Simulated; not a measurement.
# VSe2 (P-3m1): band structure with PBEsol

Aim: the band structure of VSe2 with PBEsol.

Program: an electronic-structure code. These are calculated values, not measurements. Logs are shortened: lines on timing, memory, paths and dates and some standing lists are left out, and cuts for length are marked.

### Step 1. The crystal as given

Symmetry: P-3m1, No. 164, trigonal system. The conventional cell has a = 3.355 Å, b = 3.355 Å, c = 6.134 Å, α = 90.00°, β = 90.00°, γ = 120.00°. Se (site symmetry 3m) is surrounded by 3 V at 2.47 Å. V (site symmetry -3m) has 6 Se at 2.47 Å as nearest neighbours.

### Step 2. Band structure, PBEsol, collinear spin, ferromagnetic start

input.yaml

```yaml
crystal:
  lattice:
    - [3.355, 0.0, 0.0]
    - [-1.6775, 2.9055152297, 0.0]
    - [0.0, 0.0, 6.134]
  atoms:
    - { symbol: Se, position: [0.6666666667, 0.3333333333, 0.75] }
    - { symbol: Se, position: [0.3333333333, 0.6666666667, 0.25] }
    - { symbol: V, position: [0.0, 0.0, 0.0], spin: 2.0 }
hamiltonian:
  xc: pbesol
  pseudopotentials: { kind: paw }
magnetization:
  spin_polarized: true
kpoints:
  mp_grid: { grid: [9, 9, 5] }
  band_path:
    path:
      - [[0.0, 0.0, 0.0], [0.5, 0.0, 0.0], [0.3333333333, 0.3333333333, 0.0], [0.0, 0.0, 0.0], [0.0, 0.0, 0.5], [0.5, 0.0, 0.5], [0.3333333333, 0.3333333333, 0.5], [0.0, 0.0, 0.5]]
      - [[0.5, 0.0, 0.5], [0.5, 0.0, 0.0]]
      - [[0.3333333333, 0.3333333333, 0.0], [0.3333333333, 0.3333333333, 0.5]]
    npoints: 14
scf:
  occupations: { method: fermi_dirac, width: 0.05 }
  n_extra_bands: 7
output:
  forces: true
  stress: true
  eigenvalues: true
  fatbands: true
```

Potentials or basis: built-in PAW.

Run with:

```sh
$ dft run input.yaml --threads 2 --pin off --max-ram 5632MiB --backend cpu --events-out ev --progress --plain --runs-dir out
```

Standard output:

```text
Warning: RAYON_NUM_THREADS=2 ignored (pool sized by the plan → 2); use --threads N
scf.n_extra_bands = 7 over 23 filled bands (N_el = 45.0): the run solves 30 bands
Engine: dft, aarch64-unknown-linux-gnu
Pseudopotentials: kind: paw
Pseudopotential: Se, paw, valence charge 16, recommended cutoff 420 eV (normal), Se.paw
Pseudopotential: V, paw, valence charge 13, recommended cutoff 420 eV (normal), V.paw
Functional definition: PBEsol
  exchange = pbesol_x
  correlation = pbesol_c
Crystal: 3 atoms, lattice volume = 59.794 Å³
Basis set: ecut = 420 eV, 1185 PW (Γ), exchange–correlation on 48×48×90 points (8 copies of the dense FFT grid, shifted against one another)
Bands: 30, of which v1, the nominal top of the filled ones, is band 23 counted from 1 (22 counted from 0)
Symmetry: 12 space group operations
Space group: P-3m1 (ITA 164), of the structure as read, at distance tolerance 3.9e-5 Å
Magnetic group: BNS 164.85 (UNI 1315), of the structure as read, at distance tolerance 3.9e-5 Å
k-points: 50 of 405
Non-local potential: Se, projectors of the file, l = 0: 2, l = 1: 2, l = 2: 3, l = 3: 1
Non-local potential: V, projectors of the file, l = 0: 3, l = 1: 2, l = 2: 3, l = 3: 1
PAW form: soft (Blöchl's): semilocal exchange-correlation on the pseudo side does not see the compensation charge
PAW frozen core: Se, regenerated for the run's functional, and the local potential with it (the file was generated under x = pbe(κ = 0.804, μ = 0.2195149727645171), c = pbe(β = 0.06672455060314922))
PAW frozen core: V, regenerated for the run's functional, and the local potential with it (the file was generated under x = pbe(κ = 0.804, μ = 0.2195149727645171), c = pbe(β = 0.06672455060314922))
PAW one-centre angular grid: Se, 590 points (default); XC on 64 Gauss nodes
PAW one-centre angular grid: V, 590 points (default); XC on 64 Gauss nodes
Initial density: superposition of atomic densities (chi_scale 0.1, normalization cell, long waves kept (reshape's long-wave potential 0.07 eV rms))
Starting moments: Σ|m| = 2 μB on 1 of 3 sites
Initial wavefunctions: pseudopotential atomic-orbital guess
Functional: x = pbesol(κ = 0.804, μ = 0.12345679012345678), c = pbesol(β = 0.046)
SCF iter   1: F=—  HF=-13736.556469 eV  |F-HF|=—  |Δ(HF+E_count)|=         —  Δρ=5.34e-2 (↑3.67e-2 ↓5.34e-2)  dr2=5.43e0  dr2_m=8.26e-1  M=0.782 μB ∫|m|=0.992 μB  β_m=0.30  ethr=3.10e-3  ⟨swp⟩=5.8  Hψ=11454  notcnv=0  defer=11
Mixer restart at iter 1: flushing history
preconditioner: auto → Kerker (q_TF=auto, 2.602 Å⁻¹)  [metal: Δε(μ)=0.032 eV  Ē_g=9.404 eV  σ=0.050 eV  W_gap=0.16  n_scr=22 (ndim 8)  ℏωp=19.8 eV  f_vac=0.018  D(μ)=1.56/eV (n_scr^D=10)]
spin=Collinear: Kerker preconditioning applied to the charge; magnetization (m = ρ↑ − ρ↓) channel mixes plain (no charge-response kernel on spin).
SCF iter   2: F=—  HF=-13736.518631 eV  |F-HF|=—  |Δ(HF+E_count)|=   3.78e-2  Δρ=4.07e-2 (↑2.63e-2 ↓4.07e-2)  dr2=4.21e0  dr2_m=4.20e-1  M=0.764 μB ∫|m|=0.985 μB  β_m=0.65  ethr=3.10e-3  ⟨swp⟩=2.0  Hψ=4362  notcnv=0  defer=126
SCF iter   3: F=—  HF=-13735.687930 eV  |F-HF|=—  |Δ(HF+E_count)|=   8.31e-1  Δρ=9.37e-3 (↑9.37e-3 ↓8.12e-3)  dr2=3.55e-1  dr2_m=1.37e-3  M=0.623 μB ∫|m|=0.821 μB  β_m=0.69  ethr=3.10e-3  ⟨swp⟩=3.2  Hψ=4815  notcnv=0  defer=126
SCF iter   4: F=—  HF=-13735.806873 eV  |F-HF|=—  |Δ(HF+E_count)|=   1.19e-1  Δρ=5.16e-3 (↑4.90e-3 ↓5.16e-3)  dr2=1.04e-1  dr2_m=3.40e-4  M=0.610 μB ∫|m|=0.791 μB  β_m=0.85  ethr=7.89e-4  ⟨swp⟩=3.0  Hψ=5713  notcnv=0  defer=115
SCF iter   5: F=—  HF=-13735.862399 eV  |F-HF|=—  |Δ(HF+E_count)|=   5.55e-2  Δρ=2.25e-3 (↑2.25e-3 ↓1.84e-3)  dr2=2.22e-2  dr2_m=7.14e-5  M=0.607 μB ∫|m|=0.781 μB  β_m=0.89  ethr=2.32e-4  ⟨swp⟩=2.2  Hψ=4308  notcnv=0  defer=115
SCF iter   6: F=—  HF=-13735.857475 eV  |F-HF|=—  |Δ(HF+E_count)|=   4.92e-3  Δρ=1.99e-3 (↑1.99e-3 ↓1.37e-3)  dr2=1.44e-2  dr2_m=6.88e-5  M=0.614 μB ∫|m|=0.790 μB  β_m=0.94  ethr=4.93e-5  ⟨swp⟩=2.0  Hψ=6157  notcnv=0  defer=115
SCF iter   7: F=—  HF=-13735.857869 eV  |F-HF|=—  |Δ(HF+E_count)|=   3.94e-4  Δρ=4.31e-4 (↑4.31e-4 ↓3.49e-4)  dr2=4.52e-4  dr2_m=4.22e-5  M=0.607 μB ∫|m|=0.781 μB  β_m=0.97  ethr=3.19e-5  ⟨swp⟩=2.0  Hψ=4010  notcnv=0  defer=114
SCF iter   8: F=—  HF=-13735.857957 eV  |F-HF|=—  |Δ(HF+E_count)|=   8.77e-5  Δρ=3.10e-4 (↑3.10e-4 ↓9.32e-5)  dr2=1.36e-4  dr2_m=1.05e-5  M=0.609 μB ∫|m|=0.783 μB  β_m=0.99  ethr=1.00e-6  ⟨swp⟩=2.0  Hψ=3885  notcnv=0  defer=114
SCF iter   9: F=—  HF=-13735.857975 eV  |F-HF|=—  |Δ(HF+E_count)|=   1.79e-5  Δρ=1.44e-4 (↑1.10e-4 ↓1.44e-4)  dr2=4.93e-5  dr2_m=2.07e-7  M=0.609 μB ∫|m|=0.784 μB  β_m=0.90  ethr=3.03e-7  ⟨swp⟩=2.0  Hψ=4185  notcnv=0  defer=114
SCF iter  10: F=—  HF=-13735.857974 eV  |F-HF|=—  |Δ(HF+E_count)|=   7.83e-7  Δρ=3.75e-5 (↑2.63e-5 ↓3.75e-5)  dr2=9.70e-7  dr2_m=4.14e-7  M=0.610 μB ∫|m|=0.785 μB  β_m=0.95  ethr=1.10e-7  ⟨swp⟩=2.6  Hψ=4892  notcnv=0  defer=114
SCF iter  11: F=—  HF=-13735.857975 eV  |F-HF|=—  |Δ(HF+E_count)|=   5.90e-7  Δρ=1.02e-5 (↑9.02e-6 ↓1.02e-5)  dr2=6.65e-8  dr2_m=3.97e-8  M=0.610 μB ∫|m|=0.786 μB  β_m=0.97  ethr=2.15e-9  ⟨swp⟩=2.0  Hψ=3791  notcnv=0  defer=114
SCF iter  12: F=—  HF=-13735.857975 eV  |F-HF|=—  |Δ(HF+E_count)|=   6.08e-8  Δρ=2.93e-6 (↑2.93e-6 ↓1.33e-6)  dr2=1.26e-8  dr2_m=1.10e-9  M=0.610 μB ∫|m|=0.786 μB  β_m=0.99  ethr=1.48e-10  ⟨swp⟩=2.0  Hψ=3859  notcnv=0  defer=114
SCF iter  13: F=-13735.857975 eV  HF=-13735.857975 eV  |F-HF|=2.95e-9  |Δ(HF+E_count)|=   2.16e-9  Δρ=9.20e-7 (↑9.20e-7 ↓9.16e-7)  dr2=3.74e-9  dr2_m=2.20e-13  M=0.610 μB ∫|m|=0.786 μB  ethr=2.80e-11  ⟨swp⟩=7.7  Hψ=10750  notcnv=0
SCF 1 converged in 13 iterations: F = -13735.857975 eV  dr2 = 3.74e-9
NSCF: frozen V_eff on 129 k-points
SCF converged after 13 iterations
Magnetization: 0.6104 μB (22.8052 up, 22.1948 down)
Absolute magnetization: 0.7837 μB (∫|ρ↑−ρ↓|, with the PAW one-centre terms)
Spin contamination: 0.0182 ħ² per cell (⟨S²⟩ above its minimum at these occupations)
Per-site moments (μB) at R_I (Å): [(-0.027742761461893382, 1.0191029837293273), (-0.027742761461893375, 1.0191029837293273), (0.5763064393428275, 1.0191029837293273)]
Free energy (F): -13735.857975 eV
Harris-Foulkes:  -13735.857975 eV  (|F-HF|=2.95e-9)
Internal energy: -13735.844780 eV  (E = F + TS)
E sigma→0 (E₀):  -13735.851377 eV
Entropy (-TS):   -0.013195 eV (-4.398 meV/atom)
Fermi energy:    10.715878 eV
--- Per-component energies (eV) ---
  E_band       = -921.951941
  E_kinetic    = 573.226923
  E_local      = -6060.199539  (includes V_loc(G=0)·N_el)
  E_nonlocal   = -1229.068358
  E_hartree    = 2958.642966
  E_xc         = -336.540775
  E_vxc        = -361.553528  (∫ρ·V_xc dr)
  E_paw        = -4822.027044  (= ΣΔE_a)
  E_vpaw       = 238.355712  (= ΣTr[D̂ρ^β])
  E_aug_tail   = -0.000854  (compensation charges beyond the density's cutoff)
  E_ewald      = -4822.044678
  E_core_change = 2.166580  (= ΣΔE_core)
  E_smearing   = -0.013195  (= −TS)
  E_closure    = -0.000000  (closes the sum)
  Σ components = -13735.857975   (vs F -13735.857975, Δ=0.00e0)
--- Forces (eV/Å), atoms counted from 1 ---
  atom   1  Se    -0.00000000    -0.00000000    -0.13409447
  atom   2  Se     0.00000000     0.00000000     0.13409447
  atom   3  V      0.00000000    -0.00000000     0.00000000
  max |Σ_I F_I| component: 1.16e-18 eV/Å
--- Stress (GPa, compression-positive) ---
       -2.758294       0.000000       0.000000
        0.000000      -2.758294       0.000000
       -0.000000       0.000000       0.574825
  P = ⅓ Tr σ = -1.6473 GPa (-16.473 kbar)
--- Band table (eV; the first three rows and the last of 100) ---
  k-point 0 ↑: bands = ["-54.0369", "-37.0094", "-37.0094", "-37.0089", "-37.0089", "-36.9782", "-36.9782", "-36.9778", "-36.9778", "-36.9637", "-36.9630", "-27.9939", "-27.9939", "-27.9302", "-3.9617", "-2.5189", "4.6341", "8.1283", "8.1283", "10.2686", "10.2686", "10.2846", "10.3674", "11.5372", "11.5372", "13.8858", "13.8858", "16.7818", "16.8707", "20.4524"]
  k-point 1 ↑: bands = ["-54.0369", "-37.0095", "-37.0095", "-37.0089", "-37.0089", "-36.9782", "-36.9782", "-36.9778", "-36.9778", "-36.9636", "-36.9630", "-27.9939", "-27.9939", "-27.9302", "-3.8778", "-2.6636", "4.9925", "8.1376", "8.1376", "9.2125", "10.2662", "10.2662", "10.8568", "11.4780", "11.4780", "13.9719", "13.9719", "16.9404", "17.4883", "20.4476"]
  k-point 2 ↑: bands = ["-54.0369", "-37.0095", "-37.0095", "-37.0088", "-37.0088", "-36.9781", "-36.9781", "-36.9779", "-36.9779", "-36.9634", "-36.9632", "-27.9939", "-27.9939", "-27.9303", "-3.6855", "-2.9491", "5.8430", "7.9038", "8.1531", "8.1531", "10.2625", "10.2625", "11.0162", "11.3879", "11.3879", "14.1072", "14.1072", "17.1474", "18.5818", "20.4043"]
  k-point 49 ↓: bands = ["-53.4142", "-37.0162", "-37.0154", "-37.0154", "-37.0151", "-36.9836", "-36.9836", "-36.9835", "-36.9825", "-36.9644", "-36.9644", "-27.4614", "-27.4614", "-27.2725", "-1.7439", "-1.7439", "5.9384", "5.9384", "6.2169", "7.1487", "8.1736", "8.1736", "11.6790", "11.6790", "11.6936", "13.6822", "13.6822", "17.6667", "17.6667", "17.8004"]
```

Wall time 14 s (2 threads of Arm Neoverse V1, shared host); peak memory 0.45 GiB.

Results:

* Free energy: -13735.8580 eV
* Pressure: -1.6 GPa
* Largest force: 0.134 eV/Å
* Band gap on the k mesh: none (metal or under the smearing width)
* Net moment: 0.61 μB per cell
* Absolute moment: 0.78 μB per cell
* Site moments: Se -0.03; V +0.58 μB

Forces on the atoms (eV/Å):
```
Se   0.000  0.000 -0.134
Se   0.000  0.000  0.134
V    0.000  0.000  0.000
```

Levels at the corners of the path, in eV from the Fermi level:
Spin up:
| point | band 20 | band 21 | band 22 | band 23 | band 24 | band 25 | band 26 | band 27 |
| --- | --- | --- | --- | --- | --- | --- | --- | --- |
| Γ | -0.45 | -0.45 | -0.43 | -0.35 | 0.82 | 0.82 | 3.17 | 3.17 |
| M | -3.03 | -2.69 | -1.30 | -0.79 | 0.43 | 0.90 | 2.61 | 3.20 |
| K | -3.06 | -3.00 | -3.00 | 0.35 | 0.77 | 0.77 | 1.95 | 1.95 |
| Γ | -0.45 | -0.45 | -0.43 | -0.35 | 0.82 | 0.82 | 3.17 | 3.17 |
| A | -2.56 | -0.45 | -0.45 | 0.32 | 0.66 | 0.66 | 3.41 | 3.41 |
| L | -2.82 | -1.67 | -1.12 | -0.99 | 0.43 | 0.89 | 2.73 | 3.39 |
| H | -3.66 | -2.62 | -2.62 | 0.36 | 0.38 | 0.38 | 2.80 | 2.80 |
| A | -2.56 | -0.45 | -0.45 | 0.32 | 0.66 | 0.66 | 3.41 | 3.41 |
| L | -2.82 | -1.67 | -1.12 | -0.99 | 0.43 | 0.89 | 2.73 | 3.39 |
| M | -3.03 | -2.69 | -1.30 | -0.79 | 0.43 | 0.90 | 2.61 | 3.20 |
| K | -3.06 | -3.00 | -3.00 | 0.35 | 0.77 | 0.77 | 1.95 | 1.95 |
| H | -3.66 | -2.62 | -2.62 | 0.36 | 0.38 | 0.38 | 2.80 | 2.80 |
Spin down:
| point | band 19 | band 20 | band 21 | band 22 | band 23 | band 24 | band 25 | band 26 |
| --- | --- | --- | --- | --- | --- | --- | --- | --- |
| Γ | -2.39 | -0.35 | 0.13 | 0.16 | 0.16 | 0.79 | 0.79 | 3.32 |
| M | -3.18 | -3.01 | -2.51 | -1.30 | -0.31 | 1.05 | 1.55 | 2.87 |
| K | -4.56 | -3.04 | -2.90 | -2.90 | 0.97 | 1.33 | 1.33 | 2.24 |
| Γ | -2.39 | -0.35 | 0.13 | 0.16 | 0.16 | 0.79 | 0.79 | 3.32 |
| A | -2.36 | -2.36 | 0.16 | 0.16 | 0.62 | 0.62 | 0.87 | 3.56 |
| L | -3.21 | -2.66 | -1.65 | -0.99 | -0.63 | 1.05 | 1.52 | 2.98 |
| H | -4.44 | -3.64 | -2.51 | -2.51 | 0.93 | 0.93 | 0.98 | 3.05 |
| A | -2.36 | -2.36 | 0.16 | 0.16 | 0.62 | 0.62 | 0.87 | 3.56 |
| L | -3.21 | -2.66 | -1.65 | -0.99 | -0.63 | 1.05 | 1.52 | 2.98 |
| M | -3.18 | -3.01 | -2.51 | -1.30 | -0.31 | 1.05 | 1.55 | 2.87 |
| K | -4.56 | -3.04 | -2.90 | -2.90 | 0.97 | 1.33 | 1.33 | 2.24 |
| H | -4.44 | -3.64 | -2.51 | -2.51 | 0.93 | 0.93 | 0.98 | 3.05 |

Caveat: this functional lacks dispersion, which binds the layers, so the pressure and a relaxed spacing across them are unreliable; the PAW data sets come from PBE, with cores solved anew for the run's functional, which leaves a small shift of forces and pressure. With open d or f shells a metallic result of PBEsol can be an artefact of self-interaction; +U or a hybrid may open a gap.

### Step 3. The reference run

An earlier run on the cell as given: functional PBEsol; potentials or basis built-in PAW; cutoff 420 eV (not typed: the program's choice for these potentials); k mesh 9 × 9 × 5; occupations fermi-dirac, width 0.05 eV; collinear spin, ferromagnetic start; starting moments [0.0, 0.0, 2.0] μB.

- Pressure: -1.6 GPa
- Largest force: 0.134 eV/Å
- Band gap on the k mesh: none (metal or under the smearing width)
- Net moment: 0.61 μB per cell
- Absolute moment: 0.78 μB per cell
- Site moments: Se -0.03; V +0.58 μB
